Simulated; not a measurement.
# Li2O (Fm-3m): notebook

One crystal, Li2O, is run at these levels: PBE; tasks: single point, equation of state.

All numbers are computed with an electronic-structure code; they aren't measurements. Logs are shortened: lines on timing, memory, paths and dates and some standing lists are left out, and cuts for length are marked.

### 1 The structure

It takes space group Fm-3m (No. 225, cubic). Conventional cell: a = 4.654 Å, b = 4.654 Å, c = 4.654 Å, α = 90.00°, β = 90.00°, γ = 90.00°. Around O (site symmetry m-3m) lie 8 Li at 2.02 Å. Li (site symmetry -43m) has 4 O at 2.02 Å as nearest neighbours.

The cell comes from a database or a generator and needn't be the stable form of this composition.

### 2 Single point, PBE, 7.89 Å³/atom (volume scaled by 0.94)

The input, input.yaml:

```yaml
crystal:
  lattice:
    - [0.0, 2.2793542295, 2.2793542295]
    - [2.2793542295, 0.0, 2.2793542295]
    - [2.2793542295, 2.2793542295, 0.0]
  atoms:
    - { symbol: O, position: [0.0, 0.0, 0.0] }
    - { symbol: Li, position: [0.25, 0.25, 0.25] }
    - { symbol: Li, position: [0.75, 0.75, 0.75] }
hamiltonian:
  xc: pbe
  pseudopotentials: { kind: paw }
kpoints:
  mp_grid: { grid: [10, 10, 10] }
scf:
  occupations: { method: fermi_dirac, width: 0.05 }
output:
  forces: true
  stress: true
  eigenvalues: true
```

Potentials or basis: built-in PAW.

On the command line:

```console
> dft run input.yaml --threads 2 --pin off --max-ram 5632MiB --backend cpu --events-out ev --progress --plain --runs-dir out
```

The log of the run:

```text
Warning: RAYON_NUM_THREADS=2 ignored (pool sized by the plan → 2); use --threads N
Engine: dft, aarch64-unknown-linux-gnu
Pseudopotentials: kind: paw
Pseudopotential: O, paw, valence charge 6, recommended cutoff 420 eV (normal), O.paw
Pseudopotential: Li, paw, valence charge 3, recommended cutoff 420 eV (normal), Li.paw
Functional definition: PBE
  parameter kappa = 0.804
  parameter beta = 0.06672455060314922
  exchange = pbe_x(kappa = kappa, mu = beta*pi^2/3)
  correlation = pbe_c(beta = beta)
Crystal: 3 atoms, lattice volume = 23.685 Å³
Basis set: ecut = 420 eV, 459 PW (Γ), exchange–correlation on 48×48×48 points (8 copies of the dense FFT grid, shifted against one another)
Bands: 10, of which v1, the nominal top of the filled ones, is band 6 counted from 1 (5 counted from 0)
Symmetry: 48 space group operations
Space group: Fm-3m (ITA 225), of the structure as read, at distance tolerance 2.9e-5 Å
k-points: 47 of 1000
Non-local potential: O, projectors of the file, l = 0: 2, l = 1: 2, l = 2: 1
Non-local potential: Li, projectors of the file, l = 0: 3, l = 1: 2, l = 2: 1
PAW form: soft (Blöchl's): semilocal exchange-correlation on the pseudo side does not see the compensation charge
PAW one-centre angular grid: O, 110 points (default); XC on 64 Gauss nodes
PAW one-centre angular grid: Li, 110 points (default); XC on 64 Gauss nodes
Initial density: superposition of atomic densities (neutral atoms: chi_scale 0, normalization atom), corrected by the library's trained network
Initial wavefunctions: pseudopotential atomic-orbital guess
Functional: x = pbe(κ = 0.804, μ = 0.2195149727645171), c = pbe(β = 0.06672455060314922)
SCF iter   1: F=—  HF=-979.850564 eV  |F-HF|=—  |Δ(HF+E_count)|=         —  Δρ=5.19e-4  dr2=9.90e-6  ethr=1.77e-3  ⟨swp⟩=5.0  Hψ=2635  notcnv=0
preconditioner: auto → none  [insulator: Δε(μ)=5.062 eV  Ē_g=16.276 eV  σ=0.050 eV  W_gap=1.00  n_scr=8 (ndim 8)  ℏωp=21.6 eV  f_vac=0.000  D(μ)=0.00/eV (n_scr^D=0)  ε∞_Penn≈2.8]
SCF iter   2: F=—  HF=-979.850520 eV  |F-HF|=—  |Δ(HF+E_count)|=   4.37e-5  Δρ=6.24e-4  dr2=7.20e-5  ethr=8.25e-8  ⟨swp⟩=2.2  Hψ=1118  notcnv=0
SCF iter   3: F=—  HF=-979.850524 eV  |F-HF|=—  |Δ(HF+E_count)|=   3.83e-6  Δρ=2.70e-4  dr2=1.32e-5  ethr=8.25e-8  ⟨swp⟩=2.0  Hψ=658  notcnv=0
SCF iter   4: F=—  HF=-979.850531 eV  |F-HF|=—  |Δ(HF+E_count)|=   6.91e-6  Δρ=5.26e-5  dr2=3.24e-7  ethr=8.25e-8  ⟨swp⟩=2.0  Hψ=658  notcnv=0
iter 5 did not close the SCF: its close was put off for the readings that it lacked (scf_convergence_deferred on its scf_iter line)
SCF iter   5: F=-979.850531 eV  HF=-979.850531 eV  |F-HF|=2.60e-8  |Δ(HF+E_count)|=   4.71e-9  Δρ=1.41e-5  dr2=3.42e-8  ethr=2.70e-9  ⟨swp⟩=2.0  Hψ=564  notcnv=0
SCF iter   6: F=-979.850531 eV  HF=-979.850531 eV  |F-HF|=2.96e-9  |Δ(HF+E_count)|=   6.27e-9  Δρ=4.48e-6  dr2=3.79e-9  ethr=2.85e-10  ⟨swp⟩=2.0  Hψ=1322  notcnv=0
SCF 1 converged in 6 iterations: F = -979.850531 eV  dr2 = 3.79e-9
SCF converged after 6 iterations
Free energy (F): -979.850531 eV
Harris-Foulkes:  -979.850531 eV  (|F-HF|=2.96e-9)
Internal energy: -979.850531 eV  (E = F + TS)
E sigma→0 (E₀):  -979.850531 eV
Fermi energy:    5.786532 eV
--- Per-component energies (eV) ---
  E_band       = -170.367478
  E_kinetic    = 223.680204
  E_local      = -558.751016  (includes V_loc(G=0)·N_el)
  E_nonlocal   = -17.958441
  E_hartree    = 184.546549
  E_xc         = -97.838732
  E_vxc        = -125.235848  (∫ρ·V_xc dr)
  E_paw        = -200.340317  (= ΣΔE_a)
  E_vpaw       = -61.196824  (= ΣTr[D̂ρ^β])
  E_aug_tail   = 0.002575  (compensation charges beyond the density's cutoff)
  E_ewald      = -513.191354
  E_smearing   = -0.000000  (= −TS)
  E_closure    = -0.000000  (closes the sum)
  Σ components = -979.850531   (vs F -979.850531, Δ=0.00e0)
--- Forces (eV/Å), atoms counted from 1 ---
  atom   1  O     -0.00000000     0.00000000    -0.00000000
  atom   2  Li    -0.00000000     0.00000000     0.00000000
  atom   3  Li    -0.00000000     0.00000000    -0.00000000
  max |Σ_I F_I| component: 3.70e-17 eV/Å
--- Stress (GPa, compression-positive) ---
        3.804141       0.000000       0.000000
        0.000000       3.804141       0.000000
        0.000000       0.000000       3.804141
  P = ⅓ Tr σ = 3.8041 GPa (38.041 kbar)
--- Band table (eV; the first three rows and the last of 47) ---
  k-point 0: bands = ["-39.6698", "-39.2957", "-12.2972", "3.2108", "3.2108", "3.2108", "8.7740", "15.3840", "15.3840", "15.3840"]
  k-point 1: bands = ["-39.6591", "-39.3035", "-12.2777", "2.8609", "3.1608", "3.1608", "9.0461", "15.4189", "15.5360", "15.5360"]
  k-point 2: bands = ["-39.6286", "-39.3264", "-12.2246", "2.0538", "3.0356", "3.0356", "9.7377", "15.3830", "15.8163", "15.8163"]
  k-point 46: bands = ["-39.4803", "-39.4427", "-12.0147", "1.3390", "1.6459", "1.7022", "10.2175", "14.3354", "17.5817", "17.9883"]
```

Run time: 0.59 s. Hardware: 2 threads of Arm Neoverse V1, shared host; peak memory 0.26 GiB.

What came out:

* Free energy: -979.8505 eV
* Pressure: 3.8 GPa
* Band gap on the k mesh: 5.07 eV, indirect (least direct gap 5.56 eV)

Caveat: the pressure holds a Pulay correction of +0.5 GPa for the finite cutoff.

### 3 Single point, PBE, 8.06 Å³/atom (volume scaled by 0.96)

Changes to input.yaml since step 2:

```diff
@@ -2,5 +2,5 @@
   lattice:
-    - [0.0, 2.2793542295, 2.2793542295]
-    - [2.2793542295, 0.0, 2.2793542295]
-    - [2.2793542295, 2.2793542295, 0.0]
+    - [0.0, 2.2954065487, 2.2954065487]
+    - [2.2954065487, 0.0, 2.2954065487]
+    - [2.2954065487, 2.2954065487, 0.0]
   atoms:
@@ -20 +20,5 @@
   eigenvalues: true
+  write_density: true
+  write_potential: true
+  elf: true
+  volumetric_format: npy
```

Potentials or basis: built-in PAW.

On the command line:

```console
> dft run input.yaml --threads 2 --pin off --max-ram 5632MiB --backend cpu --events-out ev --progress --plain --runs-dir out
```

Run time: 0.75 s. Hardware: 2 threads of Arm Neoverse V1, shared host; peak memory 0.27 GiB.

It converged, with:

```
Free energy            : -979.8595 eV
Pressure               : 1.9 GPa
Band gap on the k mesh : 5.03 eV, indirect (least direct gap 5.40 eV)
```

Caveat: the pressure holds a Pulay correction of +0.5 GPa for the finite cutoff.

### 4 Single point, PBE, 8.23 Å³/atom (volume scaled by 0.98)

Changes to input.yaml since step 3:

```diff
@@ -2,5 +2,5 @@
   lattice:
-    - [0.0, 2.2954065487, 2.2954065487]
-    - [2.2954065487, 0.0, 2.2954065487]
-    - [2.2954065487, 2.2954065487, 0.0]
+    - [0.0, 2.311237439, 2.311237439]
+    - [2.311237439, 0.0, 2.311237439]
+    - [2.311237439, 2.311237439, 0.0]
   atoms:
@@ -20,5 +20 @@
   eigenvalues: true
-  write_density: true
-  write_potential: true
-  elf: true
-  volumetric_format: npy
```

On the command line:

```console
> dft run input.yaml --threads 2 --pin off --max-ram 5632MiB --backend cpu --events-out ev --progress --plain --runs-dir out
```

It took 0.67 s on 2 threads of Arm Neoverse V1, shared host; peak memory 0.27 GiB.

The run converged. Its results:

* Free energy: -979.8627 eV
* Pressure: 0.2 GPa
* Band gap on the k mesh: 4.99 eV, indirect (least direct gap 5.25 eV)

Caveat: the pressure holds a Pulay correction of +0.5 GPa for the finite cutoff.

### 5 Single point, PBE, 8.40 Å³/atom

Changes to input.yaml since step 4:

```diff
@@ -2,5 +2,5 @@
   lattice:
-    - [0.0, 2.311237439, 2.311237439]
-    - [2.311237439, 0.0, 2.311237439]
-    - [2.311237439, 2.311237439, 0.0]
+    - [0.0, 2.3268543819, 2.3268543819]
+    - [2.3268543819, 0.0, 2.3268543819]
+    - [2.3268543819, 2.3268543819, 0.0]
   atoms:
```

On the command line:

```console
> dft run input.yaml --threads 2 --pin off --max-ram 5632MiB --backend cpu --events-out ev --progress --plain --runs-dir out
```

Wall time 0.7 s (2 threads of Arm Neoverse V1, shared host); peak memory 0.27 GiB.

Results (log left out):

| Quantity | Value |
| --- | --- |
| Free energy | -979.8607 eV |
| Pressure | -1.4 GPa |
| Band gap on the k mesh | 4.95 eV, indirect (least direct gap 5.11 eV) |

Caveat: the pressure holds a Pulay correction of +0.5 GPa for the finite cutoff.

### 6 Single point, PBE, 8.57 Å³/atom (volume scaled by 1.02)

Changes to input.yaml since step 5:

```diff
@@ -2,5 +2,5 @@
   lattice:
-    - [0.0, 2.3268543819, 2.3268543819]
-    - [2.3268543819, 0.0, 2.3268543819]
-    - [2.3268543819, 2.3268543819, 0.0]
+    - [0.0, 2.3422644627, 2.3422644627]
+    - [2.3422644627, 0.0, 2.3422644627]
+    - [2.3422644627, 2.3422644627, 0.0]
   atoms:
```

Potentials or basis: built-in PAW.

On the command line:

```console
> dft run input.yaml --threads 2 --pin off --max-ram 5632MiB --backend cpu --events-out ev --progress --plain --runs-dir out
```

Run time: 0.63 s. Hardware: 2 threads of Arm Neoverse V1, shared host; peak memory 0.27 GiB.

Results (log left out):

```
Free energy            : -979.8543 eV
Pressure               : -2.8 GPa
Band gap on the k mesh : 4.91 eV, indirect (least direct gap 4.96 eV)
```

Caveat: the pressure holds a Pulay correction of +0.5 GPa for the finite cutoff.

### 7 Single point, PBE, 8.73 Å³/atom (volume scaled by 1.04)

Changes to input.yaml since step 6:

```diff
@@ -2,5 +2,5 @@
   lattice:
-    - [0.0, 2.3422644627, 2.3422644627]
-    - [2.3422644627, 0.0, 2.3422644627]
-    - [2.3422644627, 2.3422644627, 0.0]
+    - [0.0, 2.3574743983, 2.3574743983]
+    - [2.3574743983, 0.0, 2.3574743983]
+    - [2.3574743983, 2.3574743983, 0.0]
   atoms:
@@ -20 +20,5 @@
   eigenvalues: true
+  write_density: true
+  write_potential: true
+  elf: true
+  volumetric_format: npy
```

On the command line:

```console
> dft run input.yaml --threads 2 --pin off --max-ram 5632MiB --backend cpu --events-out ev --progress --plain --runs-dir out
```

Wall time 0.81 s (2 threads of Arm Neoverse V1, shared host); peak memory 0.27 GiB.

It converged, with:

```
Free energy            : -979.8435 eV
Pressure               : -4.1 GPa
Band gap on the k mesh : 4.83 eV, direct
```

Caveat: the pressure holds a Pulay correction of +0.4 GPa for the finite cutoff.

### 8 Single point, PBE, 8.90 Å³/atom (volume scaled by 1.06)

Changes to input.yaml since step 7:

```diff
@@ -2,5 +2,5 @@
   lattice:
-    - [0.0, 2.3574743983, 2.3574743983]
-    - [2.3574743983, 0.0, 2.3574743983]
-    - [2.3574743983, 2.3574743983, 0.0]
+    - [0.0, 2.3724905637, 2.3724905637]
+    - [2.3724905637, 0.0, 2.3724905637]
+    - [2.3724905637, 2.3724905637, 0.0]
   atoms:
```

On the command line:

```console
> dft run input.yaml --threads 2 --pin off --max-ram 5632MiB --backend cpu --events-out ev --progress --plain --runs-dir out
```

It took 0.83 s on 2 threads of Arm Neoverse V1, shared host; peak memory 0.27 GiB.

Results (log left out):

```
Free energy            : -979.8288 eV
Pressure               : -5.2 GPa
Band gap on the k mesh : 4.70 eV, direct
```

Caveat: the pressure holds a Pulay correction of +0.4 GPa for the finite cutoff.

### 9 Equation of state, PBE

Potentials or basis: built-in PAW.

This step only gathers the single runs of the series.

Results:

* Equilibrium volume: 8.25 Å³/atom
* Bulk modulus: 79 GPa
* Pressure derivative of the bulk modulus: 3.8 (rough: it moves with the points fitted)

Energy against volume, from the lowest point:
| volume (Å³/atom) | energy (meV/atom) |
| --- | --- |
| 7.895 | 4.07 |
| 8.063 | 1.09 |
| 8.231 | 0.00 |
| 8.399 | 0.67 |
| 8.567 | 2.82 |
| 8.735 | 6.42 |
| 8.903 | 11.32 |
